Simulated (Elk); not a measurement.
Crystal: AlN.

```
CELL_PARAMETERS angstrom
0.00000 2.18399 2.18399
2.18399 0.00000 2.18399
2.18399 2.18399 0.00000
ATOMIC_POSITIONS crystal
Al 0.00000 0.00000 0.00000
N 0.25000 0.25000 0.25000
```

Measurements of this composition are mostly on another form, of space group No. 186.

Base run:

- Program: Elk 11.2.3 (patched build)
- Functional: TB-mBJ
- Potentials or basis: APW+lo
- rgkmax: 8
- k mesh: 10 × 10 × 10
- Occupations: fermi-dirac, width 0.05 eV
- Spin: no spin polarisation

Its results: band gap on the k mesh 4.84 eV, indirect (least direct gap 5.50 eV).

**Question.** The run is repeated on the same cell with these changes: functional from TB-mBJ to PBEsol. What comes out?

**Answer.** Band gap on the k mesh 3.19 eV, indirect (least direct gap 4.13 eV).

Caveats: some core charge leaks from the spheres; this is a model potential without an energy functional, so only levels have meaning (some runs).

Wall time of the runs with 2 atoms in the input: PBEsol band structure, 45 s; TB-mBJ band structure, 2 min. They ran on 2 threads of Arm Neoverse V1. Launch command: `OMP_NUM_THREADS=2 elk`. Each time covers all that its run computed. The hosts were shared, so the times are rough.
